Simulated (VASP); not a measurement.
# AlP (F-43m) in VASP: a series of runs, part 2 of 3

VASP 6.6.1. The steps go on from the part before.

**4. G0W0 quasiparticle levels, PBE**

The input, POSCAR:

```
AlP
1.0
    0.0000000000      2.7255000000      2.7255000000
    2.7255000000      0.0000000000      2.7255000000
    2.7255000000      2.7255000000      0.0000000000
P Al
1 1
Direct
    0.7500000000      0.7500000000      0.7500000000
    0.0000000000      0.0000000000      0.0000000000
```

The input, INCAR.step1:

```
ALGO = Fast
EDIFF = 1E-8
ENCUT = 350
GGA = PE
ISMEAR = 0
LASPH = True
LCHARG = False
LREAL = False
LWAVE = True
NELM = 80
PREC = Accurate
SIGMA = 0.01
```

The input, INCAR.step2:

```
ALGO = Exact
EDIFF = 1E-8
ENCUT = 350
GGA = PE
ISMEAR = 0
ISTART = 1
LASPH = True
LCHARG = False
LOPTICS = True
LREAL = False
LWAVE = True
NBANDS = 52
NELM = 1
PREC = Accurate
SIGMA = 0.01
```

The input, INCAR.step3:

```
ALGO = EVGW0
EDIFF = 1E-8
ENCUT = 350
ENCUTGW = 150
GGA = PE
ISMEAR = 0
ISTART = 1
LASPH = True
LCHARG = False
LREAL = False
LWAVE = False
NBANDS = 52
NBANDSGW = 12
NELMGW = 1
NOMEGA = 48
PREC = Accurate
PRECFOCK = Fast
SIGMA = 0.01
```

The input, KPOINTS:

```
k-points
0
Gamma
  3 3 3
```

Potentials or basis: VASP PAW PBE potentials, release 64 (P_GW, Al_GW).

Command:

```console
$ cat potpaw_PBE.64/P_GW/POTCAR potpaw_PBE.64/Al_GW/POTCAR > POTCAR
$ cp INCAR.step1 INCAR
$ mpirun -np 1 vasp_std > vasp.out
$ cp INCAR.step2 INCAR
$ mpirun -np 1 vasp_std > vasp.out
$ cp INCAR.step3 INCAR
$ mpirun -np 1 vasp_std > vasp.out
```

OUTCAR:

```text
EDIFF = 1E-8
   ENCUT = 350
   ENCUTGW = 150
   GGA = PE
   ISMEAR = 0
   ISTART = 1
   LASPH = True
   LREAL = False
   NELMGW = 1
   PREC = Accurate
   PRECFOCK = Fast

 Found      4 irreducible k-points:

 Following reciprocal coordinates:
            Coordinates               Weight
  0.000000  0.000000  0.000000      1.000000
  0.333333  0.000000  0.000000      8.000000
  0.333333  0.333333  0.000000      6.000000
 -0.333333  0.333333  0.000000     12.000000
   k-points           NKPTS =      4   k-points in BZ     NKDIM =     27   number of bands    NBANDS=     52
   number of dos      NEDOS =    301   number of ions     NIONS =      2
   total plane-waves  NPLWV =  13824
   dimension x,y,z NGX =    24 NGY =   24 NGZ =   24
   dimension x,y,z NGXF=    48 NGYF=   48 NGZF=   48
   ions per type =               1   1
   NGX,Y,Z   is equivalent  to a cutoff of  10.35, 10.35, 10.35 a.u.
   NGXF,Y,Z  is equivalent  to a cutoff of  20.70, 20.70, 20.70 a.u.
 SYSTEM =  unknown system
   PREC   = accura    normal or accurate (medium, high low for compatibility)
   ISTART =      1    job   : 0-new  1-cont  2-samecut
   ICHARG =      0    charge: 1-file 2-atom 10-const
   ISPIN  =      1    spin polarized calculation?
   LNONCOLLINEAR =      F non collinear calculations
   LSORBIT =      F    spin-orbit coupling
   LASPH  =      T    aspherical Exc in radial PAW
   ENCUT  =  350.0 eV  25.72 Ry    5.07 a.u.   5.88  5.88  5.88*2*pi/ulx,y,z
   NELM   =     60;   NELMIN=  2; NELMDL=  0     # of ELM steps
   EDIFF  = 0.1E-07   stopping-criterion for ELM
   LREAL  =      F    real-space projection
   EDIFFG = 0.1E-06   stopping-criterion for IOM
   NSW    =      0    number of steps for IOM
   IBRION =     -1    ionic relax: 0-MD 1-quasi-New 2-CG
   NFREE  =      0    steps in history (QN), initial steepest desc. (CG)
   ISIF   =      0    stress and relaxation
   ISYM   =      3    0-nonsym 1-usesym 2-fastsym
   POTIM  = 0.5000    time-step for ionic-motion
   TEBEG  =    0.0;   TEEND  =   0.0 temperature during run
   PSTRESS=    0.0 pullay stress
   NELECT =       8.0000    total number of electrons
   NUPDOWN=      -1.0000    fix difference up-down
   EMIN   =  10.00;   EMAX   =-10.00  energy-range for DOS
   EFERMI =   0.00;   METHOD = LEGACY
   ISMEAR =     0;   SIGMA  =   0.01  broadening in eV -4-tet -1-fermi 0-gaus
   EFERMI_NEDOS =   21; number of points for ismear=-14 and -15
   IALGO  =     38    algorithm
   IMIX   =      4    mixing-type and parameters
     AMIX     =   0.40;   BMIX     =  1.00
     AMIX_MAG =   1.60;   BMIX_MAG =  1.00
  volume/ion in A,a.u.               =      20.25       136.63
  Fermi-wavevector in a.u.,A,eV,Ry     =   0.953488  1.801831 12.369596  0.909140
  Thomas-Fermi vector in A             =   2.082148
   LORBIT       =      0    0 simple, 1 ext, 2 COOP (PROOUT), +10 PAW based schemes
   GGA     = PE    functional components
   LHFCALC =     T    Hartree Fock is set to
   PRECFOCK=fast      Normal, Fast or Accurate (Low or Medium for compatibility)
   ENCUT4O =  -1.0   cutoff for four orbital integrals eV
   NKREDX  =     1    reduce k-point grid by
   NKREDY  =     1    reduce k-point grid by
   NKREDZ  =     1    reduce k-point grid by
   AEXX    =    1.0000 exact exchange contribution
   HFSCREEN=    0.0000 screening length (either q_TF or 0.3 A-1)
   HFSCREENC=   0.0000 screening length for correlation (either q_TF or 0.3 A-1)
   ENCUTFOCK=  -1.0 apply spherical cutoff to Coloumb kernel
   IVDW    =     0    specifies the selected vdW correction
   LEPSILON=     F    determine dielectric tensor
   LRPA    =     F    only Hartree local field effects (RPA)
   LRPAFORCE           =     F    calculate RPA forces
   ENCUTGW             = 150.0    cutoff for response function in eV
   ENCUTGWSOFT         = 120.0    soft cutoff for Coulomb kernel in GW response function in eV
   ENCUTLF             =  -1.0    cutoff for local field effects
   NELMGW              =     1    number of iterations in solving QP/BSE equation
   NELMHF              =     1    number of iterations in the inner HF iteration
   NKREDLFX            =     1    NKREDLFY  =   1   NKREDLFZ  =   1
 non-spin polarized calculation
 Gauss-broadening in eV      SIGMA  =   0.01
  energy-cutoff  :      350.00
  volume of cell :       40.49
 maximum number of plane-waves:       612
  NGX = 14; NGY = 14; NGZ = 14
   NGX = 11   NGY = 11   NGZ = 11
 maximum number of plane-waves:       172

 QP shifts <psi_nk| G(iteration)W_0 |psi_nk>: iteration 1
 for sc-GW calculations column KS-energies equals QP-energies in previous step
 and V_xc(KS)=  KS-energies - (<T + V_ion + V_H > + <T+V_H+V_ion>^1  + <V_x>^1)

 k-point   1 :       0.0000    0.0000    0.0000
  band No.  KS-energies  QP-energies   sigma(KS)   V_xc(KS)     V^pw_x(r,r')   Z            occupation Imag(sigma)

      1      -7.5323      -8.0341     -11.7336     -11.0661     -18.3884       0.7516       2.0000       1.4136
      2       4.0188       3.5957     -12.5383     -11.9873     -14.4720       0.7679       2.0000       0.0722
      3       4.0188       3.5957     -12.5383     -11.9873     -14.4720       0.7679       2.0000       0.0722
      4       4.0188       3.5957     -12.5383     -11.9873     -14.4720       0.7679       2.0000       0.0722
      5       7.3458       7.8001      -9.5379     -10.1274      -5.2000       0.7707       0.0000      -0.1000
      6       8.5130       9.0114      -8.9915      -9.6475      -4.7204       0.7599       0.0000      -0.1016
      7       8.5130       9.0114      -8.9915      -9.6475      -4.7204       0.7599       0.0000      -0.1016
      8       8.5130       9.0114      -8.9915      -9.6475      -4.7204       0.7599       0.0000      -0.1016
      9      12.7760      13.3998      -9.1177      -9.9362      -4.1380       0.7621       0.0000      -0.1765
     10      12.7760      13.3998      -9.1177      -9.9362      -4.1380       0.7621       0.0000      -0.1765
     11      14.2954      14.3789      -7.6176      -7.7229      -2.1976       0.7924       0.0000      -0.4110
     12      16.2356      16.3656      -7.8140      -7.9846      -2.0546       0.7619       0.0000      -0.5896
[... 36 lines left out ...]
      1      -5.3116      -5.6780     -12.5954     -12.0562     -18.5216       0.6797       2.0000       0.8580
      2      -0.9400      -1.5392     -11.2441     -10.4168     -14.5553       0.7243       2.0000       0.2111
      3       0.4341      -0.1781     -10.9835     -10.1581     -13.5866       0.7418       2.0000       0.1343
      4       2.5230       2.0033     -11.9645     -11.2764     -14.1946       0.7552       2.0000       0.0827
      5       6.7842       7.0737      -8.4103      -8.7826      -4.3898       0.7775       0.0000      -0.0863
      6      10.4006      10.8547      -9.4577     -10.0451      -4.9274       0.7733       0.0000      -0.1496
      7      11.5516      12.0472      -9.1624      -9.8320      -4.1493       0.7400       0.0000      -0.2126
      8      11.8221      12.3997      -9.8750     -10.6614      -5.0233       0.7346       0.0000      -0.1878
      9      12.9127      13.4312      -9.1171      -9.8030      -4.0418       0.7560       0.0000      -0.2418
     10      12.9188      13.2795      -8.8444      -9.3295      -3.2714       0.7435       0.0000      -0.3231
     11      19.2494      19.5125      -8.3831      -8.7308      -2.4095       0.7568       0.0000      -0.7252
     12      19.7031      19.9080      -8.4387      -8.7082      -2.3040       0.7603       0.0000      -0.8344
```

OUTCAR.step2:

```text
EDIFF = 1E-8
   ENCUT = 350
   GGA = PE
   ISMEAR = 0
[... 517 lines left out ...]
  --------------------------------------------------------------------------------------------------------------
     0.00000    16.40910    16.40910    16.40910     0.00000     0.00000    -0.00000
     0.82722    17.06081    17.06081    17.06081     0.00000     0.00000    -0.00000
     1.65444    19.47236    19.47236    19.47236     0.00000     0.00000    -0.00000
     2.48167    26.09179    26.09179    26.09179     0.00000     0.00000    -0.00000
     3.30889    47.88182    47.88182    47.88182     0.00000     0.00000    -0.00000
     4.13611    14.26350    14.26350    14.26350     0.00000     0.00000    -0.00000
[... 92 lines left out ...]
    81.06774     0.94747     0.94747     0.94747    -0.00000    -0.00000     0.00000
    81.89496     0.94856     0.94856     0.94856    -0.00000    -0.00000     0.00000
```

Run time: 9.6 s. Hardware: 1 thread of Intel Xeon 6975P-C (Granite Rapids), shared host; peak memory 0.18 GiB.

These settings aren't checked as converged: the numbers below hold their error.

What came out:

```
Band gap on the k mesh, mean-field level : 2.15 eV, indirect (least direct gap 3.33 eV)
Quasiparticle gap                        : 2.82 eV
Least direct quasiparticle gap           : 4.20 eV
```

Caveat: the k mesh is coarse (spacing up to 0.67 Å⁻¹), so the values aren't converged; bands, screening cutoff and mesh are small and nothing is extrapolated, so the quasiparticle values aren't converged; an odd mesh through Γ misses points on the zone boundary, where band edges often lie.

**5. G0W0 quasiparticle levels, PBE**

POSCAR is that of step 4.

Changes to INCAR.step1 since step 4:

```diff
@@ -2,3 +2,3 @@
 EDIFF = 1E-8
-ENCUT = 350
+ENCUT = 450
 GGA = PE
```

Changes to INCAR.step2 since step 4:

```diff
@@ -2,3 +2,3 @@
 EDIFF = 1E-8
-ENCUT = 350
+ENCUT = 450
 GGA = PE
@@ -11,3 +11,3 @@
 LWAVE = True
-NBANDS = 52
+NBANDS = 101
 NELM = 1
```

Changes to INCAR.step3 since step 4:

```diff
@@ -2,4 +2,4 @@
 EDIFF = 1E-8
-ENCUT = 350
-ENCUTGW = 150
+ENCUT = 450
+ENCUTGW = 75
 GGA = PE
@@ -11,3 +11,3 @@
 LWAVE = False
-NBANDS = 52
+NBANDS = 101
 NBANDSGW = 12
```

KPOINTS is that of step 4.

Potentials or basis: VASP PAW PBE potentials, release 64 (P_GW, Al_GW).

Command:

```console
$ cat potpaw_PBE.64/P_GW/POTCAR potpaw_PBE.64/Al_GW/POTCAR > POTCAR
$ cp INCAR.step1 INCAR
$ mpirun -np 1 vasp_std > vasp.out
$ cp INCAR.step2 INCAR
$ mpirun -np 1 vasp_std > vasp.out
$ cp INCAR.step3 INCAR
$ mpirun -np 1 vasp_std > vasp.out
```

OUTCAR:

```text
EDIFF = 1E-8
   ENCUT = 450
   ENCUTGW = 75
   GGA = PE
   ISMEAR = 0
   ISTART = 1
   LASPH = True
   LREAL = False
   NELMGW = 1
   PREC = Accurate
   PRECFOCK = Fast

 Found      4 irreducible k-points:

 Following reciprocal coordinates:
            Coordinates               Weight
  0.000000  0.000000  0.000000      1.000000
  0.333333  0.000000  0.000000      8.000000
  0.333333  0.333333  0.000000      6.000000
 -0.333333  0.333333  0.000000     12.000000
   k-points           NKPTS =      4   k-points in BZ     NKDIM =     27   number of bands    NBANDS=    101
   number of dos      NEDOS =    301   number of ions     NIONS =      2
   total plane-waves  NPLWV =  21952
   dimension x,y,z NGX =    28 NGY =   28 NGZ =   28
   dimension x,y,z NGXF=    56 NGYF=   56 NGZF=   56
   ions per type =               1   1
   NGX,Y,Z   is equivalent  to a cutoff of  12.08, 12.08, 12.08 a.u.
   NGXF,Y,Z  is equivalent  to a cutoff of  24.15, 24.15, 24.15 a.u.
[... 55 lines left out ...]
   NKREDLFX            =     1    NKREDLFY  =   1   NKREDLFZ  =   1
 non-spin polarized calculation
 Gauss-broadening in eV      SIGMA  =   0.01
  energy-cutoff  :      450.00
  volume of cell :       40.49
 maximum number of plane-waves:       893
 NGX is ok and might be reduce to    28
  NGX = 16; NGY = 16; NGZ = 16
   NGX = 13   NGY = 13   NGZ = 13
 maximum number of plane-waves:        64
 NGX is ok and might be reduce to    14

 QP shifts <psi_nk| G(iteration)W_0 |psi_nk>: iteration 1
 for sc-GW calculations column KS-energies equals QP-energies in previous step
 and V_xc(KS)=  KS-energies - (<T + V_ion + V_H > + <T+V_H+V_ion>^1  + <V_x>^1)

 k-point   1 :       0.0000    0.0000    0.0000
  band No.  KS-energies  QP-energies   sigma(KS)   V_xc(KS)     V^pw_x(r,r')   Z            occupation Imag(sigma)

      1      -7.5325      -8.0198     -11.7125     -11.0661     -18.3884       0.7540       2.0000       1.4110
      2       4.0186       3.5610     -12.5837     -11.9873     -14.4720       0.7673       2.0000       0.0801
      3       4.0186       3.5610     -12.5837     -11.9873     -14.4720       0.7673       2.0000       0.0801
      4       4.0186       3.5610     -12.5837     -11.9873     -14.4720       0.7673       2.0000       0.0801
      5       7.3455       7.7464      -9.6084     -10.1275      -5.2000       0.7723       0.0000      -0.0962
      6       8.5126       8.8909      -9.1480      -9.6479      -4.7204       0.7569       0.0000      -0.0987
      7       8.5126       8.8909      -9.1480      -9.6479      -4.7204       0.7569       0.0000      -0.0987
      8       8.5126       8.8909      -9.1480      -9.6479      -4.7204       0.7569       0.0000      -0.0987
      9      12.7747      13.2588      -9.3034      -9.9378      -4.1382       0.7631       0.0000      -0.1796
     10      12.7747      13.2588      -9.3034      -9.9378      -4.1382       0.7631       0.0000      -0.1796
     11      14.2953      14.2581      -7.7702      -7.7231      -2.1975       0.7889       0.0000      -0.4118
     12      16.2347      16.2129      -8.0149      -7.9861      -2.0547       0.7570       0.0000      -0.5923
[... 36 lines left out ...]
      1      -5.3117      -5.6466     -12.5484     -12.0561     -18.5217       0.6802       2.0000       0.8608
      2      -0.9402      -1.5819     -11.2999     -10.4171     -14.5550       0.7269       2.0000       0.2167
      3       0.4339      -0.2359     -11.0570     -10.1583     -13.5865       0.7454       2.0000       0.1362
      4       2.5228       1.9594     -12.0212     -11.2765     -14.1946       0.7566       2.0000       0.0866
      5       6.7839       6.9672      -8.5475      -8.7830      -4.3897       0.7784       0.0000      -0.0857
      6      10.4000      10.7524      -9.5882     -10.0455      -4.9274       0.7707       0.0000      -0.1429
      7      11.5511      11.9221      -9.3314      -9.8324      -4.1493       0.7406       0.0000      -0.2086
      8      11.8214      12.2971     -10.0183     -10.6622      -5.0235       0.7389       0.0000      -0.1836
      9      12.9114      13.3001      -9.2905      -9.8046      -4.0419       0.7559       0.0000      -0.2420
     10      12.9183      13.1592      -9.0055      -9.3301      -3.2712       0.7423       0.0000      -0.3204
     11      19.2473      19.3617      -8.5799      -8.7317      -2.4092       0.7537       0.0000      -0.7201
     12      19.7016      19.7573      -8.6394      -8.7127      -2.3057       0.7597       0.0000      -0.8286
```

OUTCAR.step1:

```text
EDIFF = 1E-8
   ENCUT = 450
   GGA = PE
   ISMEAR = 0
   LASPH = True
[... 152 lines left out ...]
 -----------------------------------------------------------------------------------
      4.08825      4.08825      4.08825        -0.000000     -0.000000     -0.000000
      0.00000      0.00000      0.00000         0.000000      0.000000      0.000000
 -----------------------------------------------------------------------------------
    total drift:                                0.000000      0.000000      0.000000

  FREE ENERGIE OF THE ION-ELECTRON SYSTEM (eV)
  ---------------------------------------------------
  free  energy   TOTEN  =        -9.9912697334 eV

  energy  without entropy=       -9.9912697334  energy(sigma->0) =       -9.99126973
```

OUTCAR.step2:

```text
EDIFF = 1E-8
   ENCUT = 450
   GGA = PE
   ISMEAR = 0
[... 518 lines left out ...]
  --------------------------------------------------------------------------------------------------------------
     0.00000    16.59634    16.59634    16.59634    -0.00000    -0.00000     0.00000
     1.28301    18.31576    18.31576    18.31576    -0.00000    -0.00000     0.00000
     2.56603    27.82389    27.82389    27.82389    -0.00000    -0.00000     0.00000
     3.84904    -3.48599    -3.48599    -3.48599    -0.00000    -0.00000     0.00000
     5.13205   -16.46662   -16.46662   -16.46662     0.00000     0.00000    -0.00000
     6.41506   -13.25294   -13.25294   -13.25294     0.00000     0.00000    -0.00000
[... 92 lines left out ...]
   125.73523     0.97755     0.97755     0.97755     0.00000     0.00000    -0.00000
   127.01824     0.97802     0.97802     0.97802     0.00000     0.00000    -0.00000
```

Run time: 14 s. Hardware: 1 thread of Intel Xeon 6975P-C (Granite Rapids), shared host; peak memory 0.24 GiB.

The run converged, but some of its settings lie outside the range that counts as converged, so its numbers aren't taken as properties of the crystal.

Results:

| Quantity | Value |
| --- | --- |
| Band gap on the k mesh, mean-field level | 2.15 eV, indirect (least direct gap 3.33 eV) |
| Quasiparticle gap | 2.75 eV |
| Least direct quasiparticle gap | 4.19 eV |

Caveat: the k mesh is coarse (spacing up to 0.67 Å⁻¹), so the values aren't converged; bands, screening cutoff and mesh are small and nothing is extrapolated, so the quasiparticle values aren't converged; an odd mesh through Γ misses points on the zone boundary, where band edges often lie.

(Continued in part 3 of 3.)
